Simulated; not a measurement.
# Sn2Ir: the effect of functional

The system is Sn2Ir.

```
Ir Sn
1.0
     0.00000    3.18999    3.18999
     3.18999    0.00000    3.18999
     3.18999    3.18999    0.00000
Ir Sn
1 2
Direct
  0.00000 0.00000 0.00000
  0.75000 0.75000 0.75000
  0.25000 0.25000 0.25000
```

The cell isn't the ideal one: volume scaled by 1.02.

Alike in all runs:

* Program: an electronic-structure code
* Task: single point
* Potentials or basis: built-in PAW
* k mesh: 7 × 7 × 7
* Occupations: fermi-dirac, width 0.05 eV
* Spin: no spin polarisation

| functional | cutoff | pressure (GPa) |
| --- | --- | --- |
| LDA | 420 eV (not typed: the program's choice for these potentials) | -4.6 |
| PBEsol | 420 eV (not typed: the program's choice for these potentials) | -2.2 |
| r2SCAN | 500 eV (not typed: the program's choice for these potentials) | ? |

Q: What does the run with functional r2SCAN give?

A: Pressure -1.1 GPa.

Caveats: the PAW data sets come from PBE, with cores solved anew for the run's functional, which leaves a small shift of forces and pressure.

Wall times with 3 atoms in the input: LDA single point, 0.5 s; PBEsol single point, 0.52 s; r2SCAN single point, 1.4 s. They ran on 2 threads of AMD EPYC 9R45 (Zen 5). This isn't a like-for-like benchmark. The hosts were shared, so the times are rough. The program was a development build.
